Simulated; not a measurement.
Input, command and steps of a relaxation.

```yaml
crystal:
  lattice:
    - [4.2539802498, 0.0, 0.0]
    - [-2.1269901249, 3.6840549635, 0.0]
    - [0.0, 0.0, 5.0174361875]
  atoms:
    - { symbol: Ti, position: [0.3333333333, 0.6666666667, 0.75] }
    - { symbol: Ti, position: [0.6666666667, 0.3333333333, 0.25] }
    - { symbol: Ti, position: [0.0, 0.0, 0.0] }
    - { symbol: Ti, position: [0.0, 0.0, 0.5] }
    - { symbol: Sn, position: [0.3333333333, 0.6666666667, 0.25] }
    - { symbol: Sn, position: [0.6666666667, 0.3333333333, 0.75] }
basis:
  ecutwfc: 500
kpoints:
  mp_grid: { grid: [12, 12, 8] }
hamiltonian:
  xc: r2scan
scf:
  occupations: { method: gaussian, width: 0.1 }
output:
  forces: true
  stress: true
  eigenvalues: true
  write_density: true
  write_potential: true
  elf: true
  volumetric_format: npy
relax:
  adjacent_minimum: "off"
  f_tol: 0.008
  max_steps: 50
  cell: { stress_tol: 0.08, p_target: 90.0 }
```

```bash
dft run input.yaml --threads 1 --pin off --max-ram 2560MiB --backend cpu --events-out ev --progress --plain --runs-dir out
```

All numbers below come from DFT r2SCAN, scalar-relativistic, plane waves, PAW.

Of 6 frames 6 are shown, positions in Å and forces in eV/Å; the SCF threshold varies from step to step. Steps run on the plane waves of an earlier cell, with a Pulay correction in the pressure. The basis is chosen afresh for the last frame, the zero of the energies, and at times for earlier ones too; energy and pressure can step there, also at an unchanged geometry. Where two frames share a geometry here, they differ by under 2 meV/atom and 0.3 GPa. The relaxation lowers the enthalpy F + PV at the target pressure, so the free energy itself can rise. The mark taken_back stands on steps that the optimiser undid.

```xyz
6
Lattice="4.2540 0.0000 0.0000 -2.1270 3.6841 0.0000 0.0000 0.0000 5.0174" Properties=species:S:1:pos:R:3:forces:R:3 pbc="T T T" step=1 free_energy_over_end_meV_per_atom=-199.09 pressure_GPa=77.92
Ti    0.0000    2.4560    3.7631    0.0000    0.0000    0.0000
Ti    2.1270    1.2280    1.2544    0.0000    0.0000    0.0000
Ti    0.0000    0.0000    0.0000    0.0000    0.0000    0.0000
Ti    0.0000    0.0000    2.5087    0.0000    0.0000    0.0000
Sn    0.0000    2.4560    1.2544    0.0000    0.0000    0.0000
Sn    2.1270    1.2280    3.7631    0.0000    0.0000    0.0000
6
Lattice="4.1642 0.0000 0.0000 -2.0821 3.6063 0.0000 0.0000 0.0000 4.9039" Properties=species:S:1:pos:R:3:forces:R:3 pbc="T T T" step=2 free_energy_over_end_meV_per_atom=275.92 pressure_GPa=106.57 taken_back
Ti    0.0000    2.4042    3.6779    0.0000    0.0000    0.0000
Ti    2.0821    1.2021    1.2260    0.0000    0.0000    0.0000
Ti    0.0000    0.0000    0.0000    0.0000    0.0000    0.0000
Ti    0.0000    0.0000    2.4519    0.0000    0.0000    0.0000
Sn    0.0000    2.4042    1.2260    0.0000    0.0000    0.0000
Sn    2.0821    1.2021    3.6779    0.0000    0.0000    0.0000
6
Lattice="4.2189 0.0000 0.0000 -2.1094 3.6536 0.0000 0.0000 0.0000 4.9607" Properties=species:S:1:pos:R:3:forces:R:3 pbc="T T T" step=3 free_energy_over_end_meV_per_atom=-11.25 pressure_GPa=89.37
Ti    0.0000    2.4358    3.7206    0.0000    0.0000    0.0000
Ti    2.1094    1.2179    1.2402    0.0000    0.0000    0.0000
Ti    0.0000    0.0000    0.0000    0.0000    0.0000    0.0000
Ti    0.0000    0.0000    2.4804    0.0000    0.0000    0.0000
Sn    0.0000    2.4358    1.2402    0.0000    0.0000    0.0000
Sn    2.1094    1.2179    3.7206    0.0000    0.0000    0.0000
6
Lattice="4.2183 0.0000 0.0000 -2.1091 3.6531 0.0000 0.0000 0.0000 4.9540" Properties=species:S:1:pos:R:3:forces:R:3 pbc="T T T" step=4 free_energy_over_end_meV_per_atom=0.44 pressure_GPa=90.06
Ti    0.0000    2.4354    3.7155    0.0000    0.0000    0.0000
Ti    2.1091    1.2177    1.2385    0.0000    0.0000    0.0000
Ti    0.0000    0.0000    0.0000    0.0000    0.0000    0.0000
Ti    0.0000    0.0000    2.4770    0.0000    0.0000    0.0000
Sn    0.0000    2.4354    1.2385    0.0000    0.0000    0.0000
Sn    2.1091    1.2177    3.7155    0.0000    0.0000    0.0000
6
Lattice="4.2194 0.0000 0.0000 -2.1097 3.6541 0.0000 0.0000 0.0000 4.9518" Properties=species:S:1:pos:R:3:forces:R:3 pbc="T T T" step=5 free_energy_over_end_meV_per_atom=-0.17 pressure_GPa=90.01
Ti    0.0000    2.4361    3.7138    0.0000    0.0000    0.0000
Ti    2.1097    1.2180    1.2379    0.0000    0.0000    0.0000
Ti    0.0000    0.0000    0.0000    0.0000    0.0000    0.0000
Ti    0.0000    0.0000    2.4759    0.0000    0.0000    0.0000
Sn    0.0000    2.4361    1.2379    0.0000    0.0000    0.0000
Sn    2.1097    1.2180    3.7138    0.0000    0.0000    0.0000
6
Lattice="4.2194 0.0000 0.0000 -2.1097 3.6541 0.0000 0.0000 0.0000 4.9518" Properties=species:S:1:pos:R:3:forces:R:3 pbc="T T T" step=6 free_energy_over_end_meV_per_atom=0.00 pressure_GPa=90.00
Ti    0.0000    2.4361    3.7138    0.0000    0.0000    0.0000
Ti    2.1097    1.2180    1.2379    0.0000    0.0000    0.0000
Ti    0.0000    0.0000    0.0000    0.0000    0.0000    0.0000
Ti    0.0000    0.0000    2.4759    0.0000    0.0000    0.0000
Sn    0.0000    2.4361    1.2379    0.0000    0.0000    0.0000
Sn    2.1097    1.2180    3.7138    0.0000    0.0000    0.0000
```

The run took 5.5 min on 1 thread of Arm Neoverse V1, on a shared host, peak memory 0.77 GiB.